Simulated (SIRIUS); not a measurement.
## NdN in SIRIUS: convergence with smearing width

Input of the first run (smearing width 0.4 eV); the others differ in this setting and in those tied to it:

Contents of sirius.json:

```json
{
  "control": {
    "processing_unit": "cpu",
    "verbosity": 2,
    "num_bands_to_print": 17,
    "print_forces": true,
    "print_stress": true
  },
  "parameters": {
    "electronic_structure_method": "pseudopotential",
    "xc_functionals": ["XC_GGA_X_PBE", "XC_GGA_C_PBE"],
    "gk_cutoff": 7.8,
    "pw_cutoff": 22.1,
    "ngridk": [6, 6, 6],
    "shiftk": [0, 0, 0],
    "smearing": "fermi_dirac",
    "smearing_width": 0.0146997289,
    "num_bands": 17,
    "num_mag_dims": 1,
    "num_dft_iter": 100,
    "energy_tol": 1e-08,
    "density_tol": 1e-06
  },
  "iterative_solver": {
    "type": "davidson",
    "min_tolerance": 1e-10
  },
  "mixer": {
    "type": "anderson",
    "beta": 0.5,
    "max_history": 8
  },
  "settings": {
    "tol_ne": 1e-10,
    "smooth_initial_mag": true
  },
  "unit_cell": {
    "lattice_vectors": [
      [0.0, 0.707106781187, 0.707106781187],
      [0.707106781187, 0.0, 0.707106781187],
      [0.707106781187, 0.707106781187, 0.0]
    ],
    "lattice_vectors_scale": 6.8575742233,
    "atom_coordinate_units": "lattice",
    "atom_types": ["Nd", "N"],
    "atom_files": {
      "N": "N.json",
      "Nd": "Nd.json"
    },
    "atoms": {
      "Nd": [
        [0.5, 0.5, 0.5, 0.0, 0.0, 3.0]
      ],
      "N": [
        [0.0, 0.0, 0.0, 0.0, 0.0, 0.0]
      ]
    }
  }
}
```

Potentials or basis: SSSP 1.3.0 PBE efficiency.

Run with:

```bash
$ upf_to_json N.pbe-n-radius_5.UPF
$ upf_to_json Nd.paw.z_14.atompaw.wentzcovitch.v1.2.upf
$ OMP_NUM_THREADS=1 sirius.scf --input=sirius.json --output=out.json --task=0
```

Hardware: 1 thread of Arm Neoverse V2, with other jobs on the host.

```
smearing width  energy less the tightest run, at zero smearing (meV/atom)  pressure (GPa)  absolute moment (μB)  SCF cycles  CPU time (s)  peak memory (GiB)
        0.4 eV                                                    -239.42           -3.23                  3.25          34           140               0.74
        0.3 eV                                                    -169.03           -3.84                  3.36          36           140               0.74
        0.2 eV                                                    -125.95           -4.41                  3.40          31           140               0.74
      0.136 eV                                                    -142.92           -4.06                  3.37          33           160               0.75
        0.1 eV                                                     -26.60           -5.50                  3.47          31           150               0.75
       0.05 eV                                                    -162.01           -2.91                  3.31          31           140               0.74
      0.025 eV                                                    -162.38           -2.82                  3.30          36           220               0.75
       0.01 eV                                                       0.00           -6.24                  3.50          40           220               0.75
```

Not settled before the last step: the energy (to 1 meV/atom), the pressure (to 0.1 GPa), the absolute moment (to 0.02 μB). Narrower smearing needs a denser k mesh, so at a fixed mesh the narrowest width isn't the most accurate. The tightest run that finished is the yardstick and may itself not be fully converged.

Caveat, for the tightest run too: the magnetic or orbital state may not be the lowest. The state reached can hang on the start; a lower one may exist.
